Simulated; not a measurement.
**AlHSO5: a single-point run**

Wanted: field gradients for AlHSO5.

Program: an electronic-structure code. Level of theory: DFT, PBE, plane-wave PAW, default files, scalar-relativistic, frozen cores. These are calculated values, not measurements.

### Step 1. Starting point

It takes space group C2/c (No. 15, monoclinic). The conventional cell has a = 7.157 Å, b = 7.255 Å, c = 7.075 Å, α = 90.00°, β = 119.00°, γ = 90.00°. Around Al (site symmetry -1) lie 6 O at 1.87 to 1.96 Å. H (site symmetry 2) is surrounded by 1 O at 0.98 Å. Around S (site symmetry 2) lie 4 O at 1.47 to 1.49 Å. Around O (site symmetry 1) lie 1 S at 1.47 Å and 1 Al at 1.96 Å. O (site symmetry 1) has 1 S at 1.49 Å and 1 Al at 1.91 Å as nearest neighbours. Around O (site symmetry 2) lie 1 H at 0.98 Å.

Structure file:

```xyz
16
Lattice="3.5786 -3.6275 0.0000 3.5786 3.6275 0.0000 -3.4300 0.0000 6.1884" Properties=species:S:1:pos:R:3 pbc="T T T"
Al    3.5786    0.0000    0.0000
Al    1.8636    0.0000    3.0942
H     2.7211   -1.5917    1.5471
H     1.0061    1.5917    4.6413
S     2.7211    2.6780    1.5471
S     1.0061   -2.6780    4.6413
O     0.1417   -0.0583    2.1631
O     5.3006   -0.0583    0.9311
O     3.5856    0.0583    4.0253
O    -1.5733    0.0583    5.2573
O     3.3609    1.8212    0.5158
O     2.0814    1.8212    2.5784
O     0.3664   -1.8212    5.6726
O     1.6459   -1.8212    3.6101
O     2.7211   -0.6151    1.5471
O     1.0061    0.6151    4.6413
```

### Step 2. Input and run

Input file input.yaml:

```yaml
crystal:
  lattice:
    - [3.5786148068, -3.627452, 0.0]
    - [3.5786148068, 3.627452, 0.0]
    - [-3.4299736061, 0.0, 6.1884323666]
  atoms:
    - { symbol: Al, position: [0.5, 0.5, 0.0] }
    - { symbol: Al, position: [0.5, 0.5, 0.5] }
    - { symbol: H, position: [0.7194, 0.2806, 0.25] }
    - { symbol: H, position: [0.2806, 0.7194, 0.75] }
    - { symbol: S, position: [0.130877, 0.869123, 0.25] }
    - { symbol: S, position: [0.869123, 0.130877, 0.75] }
    - { symbol: O, position: [0.195343, 0.179276, 0.349544] }
    - { symbol: O, position: [0.820724, 0.804657, 0.150456] }
    - { symbol: O, position: [0.804657, 0.820724, 0.650456] }
    - { symbol: O, position: [0.179276, 0.195343, 0.849544] }
    - { symbol: O, position: [0.258498, 0.76055, 0.083357] }
    - { symbol: O, position: [0.23945, 0.741502, 0.416643] }
    - { symbol: O, position: [0.741502, 0.23945, 0.916643] }
    - { symbol: O, position: [0.76055, 0.258498, 0.583357] }
    - { symbol: O, position: [0.584783, 0.415217, 0.25] }
    - { symbol: O, position: [0.415217, 0.584783, 0.75] }
kpoints:
  mp_grid: { grid: [5, 5, 4] }
scf:
  occupations: { method: fermi_dirac, width: 0.02 }
  max_iter: 50
hamiltonian:
  xc: pbe
  pseudopotentials: { kind: paw, frozen_core: stored }
output:
  forces: true
  stress: true
  populations: true
  efg:
    quadrupole_moments_barn: { Al: 0.1466, H: 0.00285783, S: -0.0694, O: -0.02558 }
basis:
  ecutwfc: 30
```

Started as:

```console
dft run input.yaml --threads 1 --pin off --max-ram 3072MiB --backend cpu --events-out ev --progress --plain --runs-dir out
```

The log of the run:

```text
Warning: basis.ecutwfc = 30 eV is below the records' recommended 420 eV, and the density's cutoff is lower with it unless basis.ecutrho_ratio is high enough to keep the records' density cutoff: compare with a run at a higher cutoff
Warning: RAYON_NUM_THREADS=1 ignored (pool sized by the plan → 1); use --threads N
Engine: dft, x86_64-unknown-linux-gnu
Pseudopotentials: kind: paw
Pseudopotential: Al, paw, valence charge 3, recommended cutoff 420 eV (normal), Al.paw
Pseudopotential: H, paw, valence charge 1, recommended cutoff 420 eV (normal), H.paw
Pseudopotential: S, paw, valence charge 6, recommended cutoff 420 eV (normal), S.paw
Pseudopotential: O, paw, valence charge 6, recommended cutoff 420 eV (normal), O.paw
Functional definition: PBE
  parameter kappa = 0.804
  parameter beta = 0.06672455060314922
  exchange = pbe_x(kappa = kappa, mu = beta*pi^2/3)
  correlation = pbe_c(beta = beta)
Crystal: 16 atoms, lattice volume = 160.667 Å³
Basis set: ecut = 30 eV, 65 PW (Γ), exchange–correlation on 20×20×30 points (8 copies of the dense FFT grid, shifted against one another)
Bands: 56, of which v1, the nominal top of the filled ones, is band 40 counted from 1 (39 counted from 0)
Symmetry: 4 space group operations
Space group: C2/c (ITA 15), of the structure as read, at distance tolerance 5.4e-5 Å
k-points: 33 of 100
Non-local potential: Al, projectors of the file, l = 0: 2, l = 1: 2, l = 2: 1
Non-local potential: H, projectors of the file, l = 0: 2, l = 1: 1
Non-local potential: S, projectors of the file, l = 0: 2, l = 1: 2, l = 2: 2
Non-local potential: O, projectors of the file, l = 0: 2, l = 1: 2, l = 2: 1
PAW form: soft (Blöchl's): semilocal exchange-correlation on the pseudo side does not see the compensation charge
PAW one-centre angular grid: Al, 110 points (default); XC on 64 Gauss nodes
PAW one-centre angular grid: H, 110 points (default); XC on 64 Gauss nodes
PAW one-centre angular grid: S, 110 points (default); XC on 64 Gauss nodes
PAW one-centre angular grid: O, 110 points (default); XC on 64 Gauss nodes
Initial density: superposition of atomic densities (neutral atoms: chi_scale 0, normalization atom), corrected by the library's trained network
Initial wavefunctions: pseudopotential atomic-orbital guess
Functional: x = pbe(κ = 0.804, μ = 0.2195149727645171), c = pbe(β = 0.06672455060314922)
SCF iter   1: F=—  HF=-7679.469472 eV  |F-HF|=—  |Δ(HF+E_count)|=         —  Δρ=8.83e-1  dr2=1.30e3  ethr=1.77e-3  ⟨swp⟩=1.0  Hψ=1983  notcnv=0
preconditioner: auto → LDOS  [metal: Δε(μ)=0.012 eV  Ē_g=15.173 eV  σ=0.020 eV  W_gap=0.15  n_scr=32 (ndim 8)  ℏωp=25.5 eV  f_vac=0.259  D(μ)=5.18/eV (n_scr^D=32)  β→1.0]
SCF iter   2: F=—  HF=-6742.364901 eV  |F-HF|=—  |Δ(HF+E_count)|=    9.37e2  Δρ=1.28e-1  dr2=5.35e1  ethr=1.77e-3  ⟨swp⟩=1.0  Hψ=1983  notcnv=0
preconditioner: auto → Kerker (q_TF=auto, 2.429 Å⁻¹)  [metal: Δε(μ)=0.012 eV  Ē_g=14.217 eV  σ=0.020 eV  W_gap=0.15  n_scr=32 (ndim 8)  ℏωp=21.9 eV  f_vac=0.009  D(μ)=3.02/eV (n_scr^D=14)  β→0.5]
SCF iter   3: F=—  HF=-6717.380956 eV  |F-HF|=—  |Δ(HF+E_count)|=    2.50e1  Δρ=6.95e-2  dr2=1.50e1  ethr=1.77e-3  ⟨swp⟩=1.0  Hψ=1983  notcnv=0
SCF iter   4: F=—  HF=-6709.043949 eV  |F-HF|=—  |Δ(HF+E_count)|=    8.34e0  Δρ=1.28e-2  dr2=5.79e-1  ethr=1.77e-3  ⟨swp⟩=1.6  Hψ=2483  notcnv=0
SCF iter   5: F=—  HF=-6708.753727 eV  |F-HF|=—  |Δ(HF+E_count)|=   2.90e-1  Δρ=3.93e-3  dr2=8.78e-2  ethr=7.23e-4  ⟨swp⟩=1.3  Hψ=1884  notcnv=0
SCF iter   6: F=—  HF=-6708.693987 eV  |F-HF|=—  |Δ(HF+E_count)|=   5.97e-2  Δρ=1.33e-3  dr2=8.89e-3  ethr=1.10e-4  ⟨swp⟩=1.7  Hψ=1878  notcnv=0
SCF iter   7: F=—  HF=-6708.688566 eV  |F-HF|=—  |Δ(HF+E_count)|=   5.42e-3  Δρ=3.46e-4  dr2=3.29e-4  ethr=1.11e-5  ⟨swp⟩=2.0  Hψ=2270  notcnv=0
SCF iter   8: F=—  HF=-6708.688367 eV  |F-HF|=—  |Δ(HF+E_count)|=   1.99e-4  Δρ=7.08e-5  dr2=1.61e-5  ethr=4.11e-7  ⟨swp⟩=2.0  Hψ=2302  notcnv=0
SCF iter   9: F=—  HF=-6709.455569 eV  |F-HF|=—  |Δ(HF+E_count)|=   7.67e-1  Δρ=1.26e-4  dr2=3.93e-5  ethr=2.02e-8  ⟨swp⟩=2.9  Hψ=3463  notcnv=0  defer=48
SCF iter  10: F=—  HF=-6709.455566 eV  |F-HF|=—  |Δ(HF+E_count)|=   2.34e-6  Δρ=1.16e-4  dr2=3.36e-5  ethr=2.02e-8  ⟨swp⟩=1.0  Hψ=1555  notcnv=0  defer=48
SCF iter  11: F=—  HF=-6709.455554 eV  |F-HF|=—  |Δ(HF+E_count)|=   1.27e-5  Δρ=3.06e-5  dr2=2.71e-6  ethr=2.02e-8  ⟨swp⟩=2.0  Hψ=2148  notcnv=0  defer=48
SCF iter  12: F=-6709.455552 eV  HF=-6709.455552 eV  |F-HF|=8.07e-8  |Δ(HF+E_count)|=   1.16e-6  Δρ=4.88e-6  dr2=9.74e-8  ethr=1.25e-10  ⟨swp⟩=2.5  Hψ=5733  notcnv=0
SCF 1 converged in 12 iterations: F = -6709.455552 eV  dr2 = 9.74e-8
SCF converged after 12 iterations
Free energy (F): -6709.455552 eV
Harris-Foulkes:  -6709.455552 eV  (|F-HF|=8.07e-8)
Internal energy: -6709.451089 eV  (E = F + TS)
E sigma→0 (E₀):  -6709.453321 eV
Entropy (-TS):   -0.004463 eV (-0.279 meV/atom)
Fermi energy:    21.945298 eV
--- Per-component energies (eV) ---
  E_band       = 73.692733
  E_kinetic    = 1281.468930
  E_local      = -469.020391  (includes V_loc(G=0)·N_el)
  E_nonlocal   = 193.817908
  E_hartree    = 81.437768
  E_xc         = -914.618521
  E_vxc        = -1056.800749  (∫ρ·V_xc dr)
  E_paw        = -3432.687740  (= ΣΔE_a)
  E_vpaw       = -38.356095  (= ΣTr[D̂ρ^β])
  E_aug_tail   = -0.291123  (compensation charges beyond the density's cutoff)
  E_ewald      = -3449.557920
  E_smearing   = -0.004463  (= −TS)
  E_closure    = 0.000000  (closes the sum)
  Σ components = -6709.455552   (vs F -6709.455552, Δ=0.00e0)
--- Forces (eV/Å), atoms counted from 1 ---
  atom   1  Al    -0.00000000    -0.00000000     0.00000000
  atom   2  Al    -0.00000000     0.00000000     0.00000000
  atom   3  H      0.00000000   -64.00310327     0.00000000
  atom   4  H      0.00000000    64.00310327     0.00000000
  atom   5  S      0.00000000   -10.64666176     0.00000000
  atom   6  S      0.00000000    10.64666176     0.00000000
  atom   7  O    101.63814649   106.79365694    63.79572949
  atom   8  O   -101.63814649   106.79365694   -63.79572949
  atom   9  O   -101.63814649  -106.79365694   -63.79572949
  atom  10  O    101.63814649  -106.79365694    63.79572949
  atom  11  O     70.59312622   -72.78980323  -113.46273302
  atom  12  O    -70.59312622   -72.78980323   113.46273302
  atom  13  O    -70.59312622    72.78980323   113.46273302
  atom  14  O     70.59312622    72.78980323  -113.46273302
  atom  15  O      0.00000000    43.49253968     0.00000000
  atom  16  O      0.00000000   -43.49253968     0.00000000
  max |Σ_I F_I| component: 1.42e-14 eV/Å
--- Stress (GPa, compression-positive) ---
     -459.454651       0.000000     -22.979629
        0.000000    -244.886312       0.000000
      -22.979629       0.000000    -429.665077
  P = ⅓ Tr σ = -378.0020 GPa (-3780.020 kbar)
--- PAW observables at the nuclei: V_zz in 10²¹ V/m², potentials from the cell's mean, atoms counted from 1 ---
  atom   1  Al V_zz =    -2.502138   η = 0.9635   by run symmetry: allowed   C_q = -8.8695 MHz
            electrostatic potential = -1255.820200 V   contact ρ = none
  atom   2  Al V_zz =    -2.502138   η = 0.9635   by run symmetry: allowed   C_q = -8.8695 MHz
            electrostatic potential = -1255.820200 V   contact ρ = none
  atom   3  H  V_zz =   +17.687274   η = 0.0244   by run symmetry: allowed   C_q = +1.2222 MHz
            electrostatic potential = -30.343836 V   contact ρ = none
  atom   4  H  V_zz =   +17.687274   η = 0.0244   by run symmetry: allowed   C_q = +1.2222 MHz
            electrostatic potential = -30.343836 V   contact ρ = none
  atom   5  S  V_zz =    +0.273058   η = 0.9402   by run symmetry: allowed   C_q = -0.4582 MHz
            electrostatic potential = -1586.061847 V   contact ρ = none
  atom   6  S  V_zz =    +0.273058   η = 0.9402   by run symmetry: allowed   C_q = -0.4582 MHz
            electrostatic potential = -1586.061847 V   contact ρ = none
  atom   7  O  V_zz =    +5.860944   η = 0.0856   by run symmetry: allowed   C_q = -3.6251 MHz
            electrostatic potential = -521.696463 V   contact ρ = none
  atom   8  O  V_zz =    +5.860944   η = 0.0856   by run symmetry: allowed   C_q = -3.6251 MHz
            electrostatic potential = -521.696463 V   contact ρ = none
  atom   9  O  V_zz =    +5.860944   η = 0.0856   by run symmetry: allowed   C_q = -3.6251 MHz
            electrostatic potential = -521.696463 V   contact ρ = none
  atom  10  O  V_zz =    +5.860944   η = 0.0856   by run symmetry: allowed   C_q = -3.6251 MHz
            electrostatic potential = -521.696463 V   contact ρ = none
  atom  11  O  V_zz =    +5.727035   η = 0.0722   by run symmetry: allowed   C_q = -3.5423 MHz
            electrostatic potential = -521.792494 V   contact ρ = none
  atom  12  O  V_zz =    +5.727035   η = 0.0722   by run symmetry: allowed   C_q = -3.5423 MHz
            electrostatic potential = -521.792494 V   contact ρ = none
  atom  13  O  V_zz =    +5.727035   η = 0.0722   by run symmetry: allowed   C_q = -3.5423 MHz
            electrostatic potential = -521.792494 V   contact ρ = none
  atom  14  O  V_zz =    +5.727035   η = 0.0722   by run symmetry: allowed   C_q = -3.5423 MHz
            electrostatic potential = -521.792494 V   contact ρ = none
  atom  15  O  V_zz =    -2.343377   η = 0.7708   by run symmetry: allowed   C_q = +1.4494 MHz
            electrostatic potential = -529.365394 V   contact ρ = none
  atom  16  O  V_zz =    -2.343377   η = 0.7708   by run symmetry: allowed   C_q = +1.4494 MHz
            electrostatic potential = -529.365394 V   contact ρ = none
--- Band table (eV; the first three rows and the last of 33) ---
  k-point 0: bands = ["-40.7963", "-38.6220", "-30.9189", "-30.1456", "-28.9433", "-26.9845", "-26.1092", "-24.2949", "-17.8773", "-17.3711", "-7.4527", "-5.5419", "-1.8166", "-1.4431", "-0.7216", "0.4096", "1.9536", "2.1625", "5.0631", "6.7470", "8.5017", "9.2466", "10.0492", "10.1164", "10.8770", "11.0527", "11.7852", "12.2770", "12.4502", "14.4359", "15.8856", "16.9987", "17.1923", "17.4207", "17.4405", "18.0968", "18.9505", "20.4872", "20.9339", "21.1361", "21.5548", "22.9975", "23.3431", "23.6545", "23.9838", "24.9950", "25.0191", "26.3858", "26.9520", "27.1860", "29.2216", "29.9832", "30.0365", "30.1286", "30.6523", "31.2569"]
  k-point 1: bands = ["-40.7826", "-39.5769", "-29.8158", "-27.9554", "-26.5114", "-26.3491", "-25.2340", "-25.2053", "-17.4022", "-17.3320", "-7.7379", "-4.6122", "-2.5328", "-2.1103", "1.7959", "2.1625", "2.4359", "3.1864", "7.5606", "7.6472", "8.9708", "9.1651", "10.2242", "10.4876", "11.0888", "11.3598", "12.0093", "13.7083", "14.4803", "14.9766", "17.1236", "17.1741", "17.4024", "17.7847", "18.2576", "18.9651", "20.0944", "20.3760", "20.8275", "21.3179", "22.6026", "22.8061", "23.8280", "24.5187", "24.5521", "26.4114", "26.7644", "27.6265", "28.0720", "28.6940", "28.9045", "29.3792", "29.6543", "29.8356", "30.4422", "31.2938"]
  k-point 2: bands = ["-39.6491", "-39.6491", "-27.0930", "-27.0930", "-26.2749", "-26.2749", "-24.4686", "-24.4686", "-16.6270", "-16.6270", "-4.7739", "-4.7739", "-1.7518", "-1.7518", "3.0851", "3.0851", "4.5346", "4.5346", "7.7637", "7.7637", "9.4005", "9.4005", "10.2958", "10.2958", "11.3165", "11.3165", "13.1007", "13.1007", "16.0728", "16.0728", "17.9009", "17.9009", "18.3488", "18.3488", "20.2103", "20.2103", "20.5585", "20.5585", "21.4253", "21.4253", "23.0881", "23.0881", "25.2457", "25.2457", "25.4241", "25.4241", "27.1998", "27.1998", "28.3269", "28.3269", "29.6733", "29.6733", "30.6757", "30.6757", "32.0831", "32.0831"]
  k-point 32: bands = ["-39.7036", "-39.7036", "-28.0529", "-28.0529", "-27.7571", "-27.7571", "-25.8031", "-25.8031", "-17.2814", "-17.2814", "-6.6109", "-6.6109", "0.6978", "0.6978", "2.0794", "2.0794", "2.8423", "2.8423", "7.2728", "7.2728", "8.5383", "8.5383", "10.1998", "10.1998", "11.3352", "11.3352", "13.5862", "13.5862", "14.6852", "14.6852", "15.7683", "15.7683", "16.2173", "16.2173", "17.5063", "17.5063", "18.3469", "18.3469", "21.5295", "21.5295", "22.2292", "22.2292", "24.5475", "24.5475", "25.9441", "25.9441", "26.1324", "26.1324", "27.1698", "27.1698", "28.1888", "28.1888", "30.3878", "30.3878", "31.1457", "31.1457"]
--- Löwdin populations: 16 sites ---
  site symbol       q [e]
     0     Al      4.0789
     1     Al      4.0789
     2      H      1.0832
     3      H      1.0832
     4      S      5.2224
     5      S      5.2224
     6      O      5.8515
     7      O      5.8515
     8      O      5.8515
     9      O      5.8515
    10      O      5.9168
    11      O      5.9168
    12      O      5.9168
    13      O      5.9168
    14      O      5.9795
    15      O      5.9795
  spilling = 0.002486 (of n_electrons = 80.000000)
```

Run time: 1.4 s. Hardware: 1 thread of AMD EPYC 9R14 (Zen 4), shared host; peak memory 0.33 GiB.

### Step 3. Checking the result

The program finished normally, with warnings (cutoff below recommended). It gives a pressure of -378 GPa and a largest force of 160.6 eV/Å, which is large.

The suspect setting: basis.ecutwfc is 30. The cutoff lies far under what these potentials need. The potentials' recommended cutoff is 420 eV.

Run again and compare: delete basis.ecutwfc (the default then holds).

### Step 4. A check with that setting changed

Besides the cure, the input differs in scf.max_iter.

Edit input.yaml of step 2 so:

```diff
@@ -26,3 +26,2 @@
   occupations: { method: fermi_dirac, width: 0.02 }
-  max_iter: 50
 hamiltonian:
@@ -36,3 +35 @@
     quadrupole_moments_barn: { Al: 0.1466, H: 0.00285783, S: -0.0694, O: -0.02558 }
-basis:
-  ecutwfc: 30
```

Started as:

```console
dft run input.yaml --threads 1 --pin off --max-ram 3072MiB --backend cpu --events-out ev --progress --plain --runs-dir out
```

The main lines of its log:

```text
[...]
Basis set: ecut = 420 eV, 3105 PW (Γ), exchange–correlation on 72×72×96 points (8 copies of the dense FFT grid, shifted against one another)
[...]
k-points: 33 of 100
[...]
SCF iter   1: F=—  HF=-8589.383907 eV  |F-HF|=—  |Δ(HF+E_count)|=         —  Δρ=2.61e-3  dr2=7.29e-3  ethr=1.77e-3  ⟨swp⟩=6.1  Hψ=8868  notcnv=0  defer=110
preconditioner: auto → Resta (q_TF=auto, 2.429 Å⁻¹)  ε∞=3.2  [insulator: Δε(μ)=5.760 eV  Ē_g=17.706 eV  σ=0.020 eV  W_gap=1.00  n_scr=32 (ndim 8)  ℏωp=26.2 eV  f_vac=0.056  D(μ)=0.00/eV (n_scr^D=0)  ε∞_Penn≈3.2]
SCF iter   2: F=—  HF=-8589.375296 eV  |F-HF|=—  |Δ(HF+E_count)|=   8.61e-3  Δρ=1.30e-3  dr2=1.20e-3  ethr=9.12e-6  ⟨swp⟩=2.9  Hψ=3669  notcnv=0  defer=253
[...]
SCF iter   6: F=—  HF=-8589.383683 eV  |F-HF|=—  |Δ(HF+E_count)|=   1.75e-6  Δρ=1.53e-5  dr2=2.84e-7  ethr=3.99e-9  ⟨swp⟩=2.0  Hψ=2695  notcnv=0  defer=253
SCF iter   7: F=-8589.383683 eV  HF=-8589.383683 eV  |F-HF|=2.47e-8  |Δ(HF+E_count)|=   9.82e-8  Δρ=3.74e-6  dr2=2.43e-8  ethr=1.25e-10  ⟨swp⟩=13.6  Hψ=9755  notcnv=0
[...]
SCF converged after 7 iterations
Free energy (F): -8589.383683 eV
[...]
E sigma→0 (E₀):  -8589.383683 eV
Fermi energy:    6.767482 eV
[...]
  P = ⅓ Tr σ = 1.4239 GPa (14.239 kbar)
[...]
```

Wall time 12 s (1 thread of AMD EPYC 9R14 (Zen 4), shared host); peak memory 0.57 GiB.

Like atoms gathered into sites:

| site | atoms | first shell | V_zz (10²¹ V/m²) | η | C_Q (MHz) |
| --- | --- | --- | --- | --- | --- |
| Al | 1, 2 | 2 H at 2.38 Å, 6 O at 1.87–1.96 Å | -2.83 | 0.44 | -10.0 (²⁷Al) |
| H | 3, 4 | 1 O at 0.98 Å; also 2 O at 2.34 Å | 3.94 | 0.11 | 0.272 (²H) |
| S | 5, 6 | 4 O at 1.47–1.49 Å | -1.22 | 0.96 | 2.05 (³³S) |
| O7 | 7, 8, 9, 10 | 1 H at 2.40 Å, 1 S at 1.47 Å, 1 Al at 1.96 Å, angle 144° | 15.33 | 0.11 | -9.48 (¹⁷O) |
| O11 | 11, 12, 13, 14 | 1 H at 2.34 Å, 1 S at 1.49 Å, 1 Al at 1.91 Å, angle 142° | 15.15 | 0.09 | -9.37 (¹⁷O) |
| O15 | 15, 16 | 1 H at 0.98 Å, 2 Al at 1.87 Å | -12.89 | 0.86 | 7.97 (¹⁷O) |

Conventions: |V_zz| ≥ |V_yy| ≥ |V_xx|, η = (V_xx − V_yy)/V_zz, C_Q = eQV_zz/h. Q values from Pyykkö, Mol. Phys. 116, 1328 (2018).

| run | ending | energy change | pressure (GPa) | gap (eV) | force (eV/Å) | cycles | time |
| --- | --- | --- | --- | --- | --- | --- | --- |
| first try | converged | +117.50 eV/atom | -378.0 | 0.00 | 160.64 | 12 | 1.4 s |
| second try | converged | 0 | 1.4 | 5.74 | 0.29 | 7 | 12 s |

### Step 5. What came out

```
                           quantity                     value
                          first try  converged, 12 SCF cycles
                 fault in the input        cutoff far too low
                         second try   converged, 7 SCF cycles
energy (zero set by the potentials)             -8589.3837 eV
                           pressure                  1.42 GPa
                    gap on the mesh                   5.74 eV
                      largest force                0.291 eV/Å
               largest V_zz in size   15.33 × 10²¹ V/m² at O7
```

What this shows: Both runs converge, but the first lies +117.50 eV/atom from the second; on mending, the pressure goes from -378.0 to 1.4 GPa, a gap of 5.74 eV opens on the mesh, the largest force goes from 160.64 to 0.29 eV/Å. The second, on usual settings, is the one to trust of the two, though its own convergence isn't tested here. The largest force in the second run is 0.291 eV/Å, so the atoms are not at their relaxed places.

The gaps are Kohn-Sham values of a semilocal functional, not quasiparticle or optical gaps. Such gaps usually fall short of the measured ones.
